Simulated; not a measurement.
Sr2Li3TaN4: Coordination and 14N quadrupole coupling

Cell: a computed structure from the Materials Project (it need not be an observed phase), atoms as given.

Space group Pnnm (No. 58); a = 8.7430, b = 9.0359, c = 7.0413 Å.

```
site  Wyckoff  site symmetry       x       y       z
 Li1       8h              1  0.0190  0.3652  0.2376
 Li9       4g            ..m  0.2059  0.4225  0.0000
Sr13       4g            ..m  0.2423  0.7541  0.0000
Sr17       4e            ..2  0.0000  0.0000  0.2602
  Ta       4g            ..m  0.2857  0.1375  0.0000
 N25       8h              1  0.3021  0.0192  0.2340
 N33       4g            ..m  0.0741  0.2209  0.0000
 N37       4g            ..m  0.4526  0.2838  0.0000
```

One atom of each set is listed.

All values are calculated (DFT, PBE, plane waves and PAW, scalar-relativistic, 420 eV cutoff, Γ-centred 3×3×4 k-points, Fermi–Dirac smearing 0.02 eV), not measured.

Q(14N) = 20.44 mb.

Task: Order the N environments from the weakest to the strongest quadrupole coupling.
A. N33: 1 Ta at 2.00 Å, 3 Li at 2.16–2.18 Å; also 3 Sr at 2.78–2.79 Å
B. N25: 1 Ta at 1.97 Å, 3 Li at 2.07–2.17 Å; also 3 Sr at 2.65–2.95 Å
C. N37: 1 Ta at 1.97 Å, 3 Li at 2.36–2.49 Å, 3 Sr at 2.62–2.69 Å

Result: A (0.855 MHz, η = 0.45), B (1.04 MHz, η = 0.95), C (1.28 MHz, η = 0.25).

At N33 and N37 V_zz points along its shortest bond, to Ta (within 7°) in each case.

Without spin–orbit coupling the gradients at and beside Ta can be off by some per cent, at some sites by more.

Timing: the run behind this (40 atoms in its input) took 4.5 min (wall time) on one thread of Arm Neoverse N1. Launch command: `dft run input.yaml --threads 1 --pin off --max-ram 2560MiB --backend cpu --events-out ev --progress --plain --runs-dir out`. The host was shared, and the program was a development build.
